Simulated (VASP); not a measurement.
# SiC: an input that fails (molecular dynamics with a thermostat)

SiC, P6_3mc (no. 186), 8 atoms in the cell.

INCAR:
```
  GGA = PE
  PREC = Normal
  ENCUT = 400
  EDIFF = 1E-5
  NELMIN = 4
  NELM = 60
  ALGO = Normal
  LREAL = Auto
  LASPH = T
  ISMEAR = 0
  SIGMA = 0.05
  ISYM = 0
  LWAVE = F
  LCHARG = F
  IBRION = 0
  NSW = 200
  POTIM = 1.0
  TEBEG = 800
  TEEND = 800
  ISIF = 2
  RANDOM_SEED = 815435 0 0
  MDALGO = 3
  LANGEVIN_GAMMA = 10
  KPAR = 4
```

KPOINTS:
```
k-points
0
Gamma
  3 2 2
```

POSCAR:
```
SiC
1.0
    3.0760000000      0.0000000000      0.0000000000
    0.0000000000      5.3277882840      0.0000000000
    0.0000000000      0.0000000000      5.0480000000
Si C
4 4
Direct
    0.5000000000      0.1666666666      0.5000000000
    0.0000000001      0.6666666666      0.5000000000
    0.0000000000      0.3333333334      0.0000000000
    0.4999999999      0.8333333333      0.0000000000
    0.5000000000      0.1666666666      0.8850000000
    0.0000000001      0.6666666666      0.8850000000
    0.0000000000      0.3333333334      0.3850000000
    0.4999999999      0.8333333333      0.3850000000
```

Commands:
```
cat potpaw_PBE.64/Si/POTCAR potpaw_PBE.64/C/POTCAR > POTCAR
mpirun -np 4 vasp_std > vasp.out
```

VASP stops with:
```
Error reading item LANGEVIN_GAMMA from file INCAR. Error code was IERR= 5 ... . ---->  I REFUSE TO CONTINUE WITH THIS SICK JOB ... BYE!!! <----
```

Cause: wrong count of friction values.

Timing: the VASP run behind this (8 atoms in its input) lasted 4.5 s of wall time on 4 MPI ranks of Intel Xeon Platinum 8488C (Sapphire Rapids). The host was shared with other jobs.
